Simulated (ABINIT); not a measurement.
AlAs:

```xyz
2
Lattice="0.0000 2.8304 2.8304 2.8304 0.0000 2.8304 2.8304 2.8304 0.0000" Properties=species:S:1:pos:R:3 pbc="T T T"
As    4.2456    4.2456    4.2456
Al    0.0000    0.0000    0.0000
```

Base run:

* Program: ABINIT 10.8.3 (patched build)
* Functional: PBEsol
* Potentials or basis: PseudoDojo NC SR PBEsol v0.4.1 standard
* Cutoff: 1143 eV
* k mesh: 6 × 6 × 6
* Occupations: fermi-dirac, width 0.05 eV
* Spin: no spin polarisation

Its results: band gap on the k mesh 1.32 eV, indirect (least direct gap 1.95 eV); pressure 0.5 GPa.

Question: The run is repeated on the same cell with these changes: cutoff from 1143 eV to 1034 eV. What comes out?

Answer: Band gap on the k mesh 1.32 eV, indirect (least direct gap 1.95 eV); pressure -0.3 GPa.

A k mesh can miss the band edges.

Run times: of two timed runs behind this (PBEsol single point; inputs of 2 atoms), the shorter took 8.1 s of wall time and the longer 9.2 s, on 4 MPI ranks of Arm Neoverse V1 or Arm Neoverse V2. The hosts were shared, so the times are rough.
